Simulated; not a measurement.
## PbS: pressure and energy above lowest point against volume scale

Results calculated with an electronic-structure code, not measured. Free energy against uniform scaling of the volume at fixed shape and fractions; periodic cell, basis, potentials, k mesh and filling as listed.

The cell before it is scaled or strained (space group Cmc2_1, No. 36):
```
PbS
1.0
      2.0569    -3.5658     0.0000
      2.0569     3.5658     0.0000
      0.0000     0.0000     7.5599
Pb S
2 2
Direct
  0.00103 0.99897 0.48673
  0.99897 0.00103 0.98673
  0.66715 0.33285 0.69247
  0.33285 0.66715 0.19247
```

Settings of every row: functional PBEsol; dispersion none; potentials PAW; wave cutoff 500 eV; density cutoff 2000 eV; k mesh 6x6x4; k shift 0x0x0; occupations fixed; smearing width 0 eV; spin none.

Limits: coarse k mesh, up to 40 meV an atom off; no spin-orbit coupling, which can matter with elements this heavy; the cell comes from a prototype or a list of computed structures and needn't be the stable phase.

| row | volume scale | V (Å³/atom) | pressure (GPa) | energy above lowest point (meV/atom) |
| --- | --- | --- | --- | --- |
| 1 | 0.94 | 26.061 | 1.65 | 3.5 |
| 2 | 0.96 | 26.615 | 0.38 | 0 |
| 3 | 0.98 | 27.17 | -0.76 | 0.7 |
| 4 | 1 | 27.724 | -1.78 | 5.1 |
| 5 | 1.02 | 28.279 | -2.69 | 12.9 |
| 6 | 1.04 | 28.833 | -3.51 | 23.6 |
| 7 | 1.06 | 29.387 | ? | ? |

Question: what pressure and energy above lowest point should row 7 give?

Worked fit of pressure. Take u = (V_r/V)^(2/3) − 1 with V_r = 27.447 Å³ an atom, which is twice the finite (Eulerian) strain; such expansions in the strain, on which the Birch-Murnaghan equation of state is built, carry the rest volume and the bulk modulus. The shown rows have u = 0.03515, 0.02073, 0.00679, -0.00667, -0.01971, -0.03231. Least squares give pressure = −1.284 + 75.83 × u + 216.2 × u² GPa; a straight line predicts inner rows, each left out in turn, worse (root mean square 0.095 against 0.0032 GPa). All shown rows lie on it to the printed digit. The pressure vanishes at u = 0.0162, or V = 26.79 Å³ an atom, and there the bulk modulus at fixed shape and fractions is B = −V dP/dV = (2/3)(1 + u) dP/du = 56.1 GPa. Letting shape and atoms relax would as a rule lower it, by much in layered, chain or molecular crystals. The withheld row has u = -0.04451, so the fit gives −1.284 + 75.83 × (-0.04451) + 216.2 × (-0.04451)² = -4.23 GPa.

The calculation gave -4.24 GPa. The fit lies 0.01 GPa (0.17 % of the column's range) above it, one unit of the last digit. This row lies beyond the range of the fit.

Worked fit of energy above lowest point. Take u = (V_r/V)^(2/3) − 1 with V_r = 27.447 Å³ an atom, which is twice the finite (Eulerian) strain; such expansions in the strain, on which the Birch-Murnaghan equation of state is built, carry the rest volume and the bulk modulus. The shown rows have u = 0.03515, 0.02073, 0.00679, -0.00667, -0.01971, -0.03231. Least squares give energy above lowest point = 2.46 − 327.5 × u + 10139 × u² meV/atom; a straight line predicts inner rows, each left out in turn, worse (root mean square 4.4 against 0.04 meV/atom). All shown rows lie on it to the printed digit. Its lowest point lies at u = 0.0162, or V = 26.8 Å³ an atom, and the curvature there gives the bulk modulus at fixed shape and fractions, B = (4/9)(1 + u)² E″(u)/V = 55.6 GPa. Letting shape and atoms relax would as a rule lower it, by much in layered, chain or molecular crystals. The withheld row has u = -0.04451, so the fit gives 2.46 − 327.5 × (-0.04451) + 10139 × (-0.04451)² = 37.1 meV/atom.

The calculation gave 37.1 meV/atom. The fit meets it to the printed digit. This row lies beyond the range of the fit.

Cost: 7 timed runs behind this (inputs of 4 atoms) took 11 s of wall time each, on one thread of Arm Neoverse V1. The hosts were shared, and the program was a development build.
